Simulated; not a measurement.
Coordination and ⁸⁷Rb quadrupole coupling in Rb2CO3

Cell: an entry of the Crystallography Open Database (COD), its atoms then relaxed with PBE in this cell.

Space group P2_1/c (No. 14); a = 5.8745, b = 10.1290, c = 7.3073 Å, β = 97.29°.

```
site  Wyckoff  site symmetry       x       y       z
 Rb1       4e              1  0.2612  0.7705  0.5284
 Rb5       4e              1  0.2414  0.4178  0.6966
   C       4e              1  0.2475  0.4173  0.2547
 O13       4e              1  0.0653  0.3484  0.2752
 O17       4e              1  0.2619  0.5389  0.3135
 O21       4e              1  0.4143  0.3651  0.1791
```

One atom of each set is listed.

Method: Kohn–Sham DFT, PBE, plane waves and PAW, scalar-relativistic, 420 eV cutoff, Γ-centred 3×2×3 k-points, Fermi–Dirac smearing 0.02 eV.

Q(⁸⁷Rb) = 133.5 mb.

Q: Rank these Rb sites by |C_Q|, smallest first.
A. Rb5: 9 O at 2.96–3.58 Å; also 5 C at 3.23–4.07 Å, 6 Rb at 3.65–4.06 Å, 1 O at 4.07 Å
B. Rb1: 6 O at 2.75–3.01 Å

A: B (9.01 MHz, η = 0.72), A (19.8 MHz, η = 0.29).

Like point charges on the first shell alone (each adding as 1/d³) would give the same order.

Without spin–orbit coupling (the program notes it for Rb) the gradients can shift by some per cent, and by up to a factor of two, as the program warns.

Run time: the run behind this (24 atoms in its input) took 3.4 min (wall time) on one thread of Arm Neoverse V1. Command: `dft run input.yaml --threads 1 --pin off --max-ram 3072MiB --backend cpu --events-out ev --progress --plain --runs-dir out`. The host was shared, so the time is rough. The program was a development build.
